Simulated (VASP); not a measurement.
Crystal: In2Au.

```xyz
3
Lattice="0.0000 3.2880 3.2880 3.2880 0.0000 3.2880 3.2880 3.2880 0.0000" Properties=species:S:1:pos:R:3 pbc="T T T"
In    4.9320    4.9320    4.9320
In    1.6440    1.6440    1.6440
Au    0.0000    0.0000    0.0000
```

The cell is a database's computed one.

```yaml
Program: VASP 6.6.1
Task: relaxation of cell and atoms
Functional: LDA
Potentials_or_basis: VASP PAW LDA potentials, release 64 (In_d, Au)
Cutoff: 600 eV
k_mesh: 12 × 12 × 12
Occupations: gaussian, width 0.1 eV
Spin: no spin polarisation
```

At the start: pressure -3.1 GPa; volume 23.70 Å³/atom.

Task: Where does the relaxation end?

Result: Over 6 steps the energy falls by 11.5 meV/atom and the volume is 22.58 Å³/atom (-4.7 %); space group Fm-3m (No. 225, to 0.05 Å).

Step by step:
```csv
step,energy change (eV),largest force (eV/Å),pressure (GPa),volume (Å³)
1,0.0000,0.0000,-3.14,71.09
2,-0.0280,0.0000,1.59,66.42
3,-0.0345,0.0000,-0.04,67.76
4,-0.0345,0.0000,0.06,67.69
5,-0.0345,0.0000,-0.04,67.77
6,-0.0345,0.0000,0.00,67.74
```

Final structure:
```cif
data_structure
_symmetry_space_group_name_H-M 'P 1'
_symmetry_Int_Tables_number 1
_cell_length_a 4.5757
_cell_length_b 4.5757
_cell_length_c 4.5757
_cell_angle_alpha 60.000
_cell_angle_beta 60.000
_cell_angle_gamma 60.000
_cell_volume 67.74
loop_
_atom_site_label
_atom_site_type_symbol
_atom_site_fract_x
_atom_site_fract_y
_atom_site_fract_z
_atom_site_occupancy
In1 In 0.75000 0.75000 0.75000 1
In2 In 0.25000 0.25000 0.25000 1
Au1 Au 0.00000 0.00000 0.00000 1
```

Run time: the LDA cell relaxation behind this (3 atoms in its input) took 18 min (wall time) on one MPI rank of AMD EPYC 7R43 (Zen 3). Command: `mpirun -np 1 vasp_std > vasp.out`. The host was shared with other jobs, which can slow a run.
